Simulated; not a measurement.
## Relaxing RhPb2

Method: DFT PBEsol, scalar-relativistic, plane waves, PAW. Settings: 420 eV cutoff, 8×8×8 k-mesh, Gaussian smearing of 0.10 eV, no spin polarisation.

What was changed in Zr2Rh: Zr → Pb on all its sites, cell and atoms relaxed.

Spin–orbit coupling is left out, which can shift energies with elements as heavy as these.

Command:

```bash
dft run input.yaml --threads 1 --pin off --max-ram 2560MiB --backend cpu --events-out ev --progress --plain --runs-dir out
```

Input:

```yaml
crystal:
  lattice:
    - [-3.3370353436, 3.3370353436, 2.9011029789]
    - [3.3370353436, -3.3370353436, 2.9011029789]
    - [3.3370353436, 3.3370353436, -2.9011029789]
  atoms:
    - { symbol: Pb, position: [0.6657409288, 0.1657409288, 0.8314818577] }
    - { symbol: Pb, position: [0.1657409288, 0.3342590712, 0.5] }
    - { symbol: Pb, position: [0.3342590712, 0.8342590712, 0.1685181423] }
    - { symbol: Pb, position: [0.8342590712, 0.6657409288, 0.5] }
    - { symbol: Rh, position: [0.25, 0.25, 0.0] }
    - { symbol: Rh, position: [0.75, 0.75, 0.0] }
basis:
  ecutwfc: 420
kpoints:
  mp_grid: { grid: [8, 8, 8] }
hamiltonian:
  xc: pbesol
scf:
  occupations: { method: gaussian, width: 0.1 }
output:
  forces: true
  stress: true
  eigenvalues: true
relax:
  adjacent_minimum: "off"
  f_tol: 0.01
  max_steps: 60
  cell: { stress_tol: 0.1 }
```

F is the free energy. Steps run on the plane waves of an earlier cell, but the last one, and at times one on the way, on a freshly chosen basis, so a repeated geometry can differ a little in energy.

Steps:

```tsv
step	F − F(1) (eV)	largest force component (eV/Å)	V (Å³/atom)	P (GPa)
1	0.0000	0.036	21.537	0.37
2	0.0018	0.066	21.681	-0.45
3	-0.0010	0.001	21.608	-0.01
4	-0.0011	0.001	21.608	-0.01
```

Relaxed structure:

```yaml
crystal:
  lattice:
    - [-3.33979, 3.33979, 2.90575]
    - [3.33979, -3.33979, 2.90575]
    - [3.33979, 3.33979, -2.90575]
  atoms:
    - { symbol: Pb, position: [0.66519, 0.16519, 0.83038] }
    - { symbol: Pb, position: [0.16519, 0.33481, 0.50000] }
    - { symbol: Pb, position: [0.33481, 0.83481, 0.16962] }
    - { symbol: Pb, position: [0.83481, 0.66519, 0.50000] }
    - { symbol: Rh, position: [0.25000, 0.25000, 0.00000] }
    - { symbol: Rh, position: [0.75000, 0.75000, 0.00000] }
```

The structure is tetragonal, space group I4/mcm (No. 140). Conventional cell: a = 6.680 Å, b = 6.680 Å, c = 5.812 Å, α = 90.00°, β = 90.00°, γ = 90.00°. Around Pb (site symmetry m2m) lie 4 Rh at 2.89 Å and 3 Pb at 3.12 to 3.32 Å. Rh (site symmetry 422) is surrounded by 8 Pb at 2.89 Å and 2 Rh at 2.91 Å.

The run converged. Time: 80 s on 1 thread of Arm Neoverse V2, with other jobs on the host, peak memory 0.59 GiB.